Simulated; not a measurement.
# TaRu: the cost of one run

Computed with an electronic-structure code (DFT PBE, with the methods named in each step, unless a step's input says otherwise).

## 1. The starting structure

Symmetry: Pm-3m, No. 221, cubic system. Conventional cell: a = 3.187 Å, b = 3.187 Å, c = 3.187 Å, α = 90.00°, β = 90.00°, γ = 90.00°. Ta (site symmetry m-3m) has 8 Ru at 2.76 Å as nearest neighbours. Around Ru (site symmetry m-3m) lie 8 Ta at 2.76 Å.

Coordinates:

```
Ta Ru
1.0
     3.18700    0.00000    0.00000
     0.00000    3.18700    0.00000
     0.00000    0.00000    3.18700
Ta Ru
1 1
Direct
  0.50000 0.50000 0.50000
  0.00000 0.00000 0.00000
```

Atoms are numbered in the order of the input: Ta1, Ru2.

## 2. Cell and atoms relaxed, PAW

File input.yaml:

```yaml
crystal:
  lattice:
    - [3.187, 0.0, 0.0]
    - [0.0, 3.187, 0.0]
    - [0.0, 0.0, 3.187]
  atoms:
    - { symbol: Ta, position: [0.5, 0.5, 0.5] }
    - { symbol: Ru, position: [0.0, 0.0, 0.0] }
kpoints:
  mp_grid: { grid: [13, 13, 13] }
scf:
  occupations: { method: fermi_dirac, width: 0.05 }
hamiltonian:
  xc: pbe
  pseudopotentials: { kind: paw }
output:
  forces: true
  stress: true
relax:
  f_tol: 0.005
  max_steps: 50
  cell: {}
```

Started as:

```
$ dft run input.yaml --threads 1 --pin off --max-ram 2048MiB --backend cpu --events-out ev --progress --plain --runs-dir out
```

What time and memory should one allow on 1 thread of Arm Neoverse V2, shared host?

About 12 s, with a peak of 0.34 GiB.
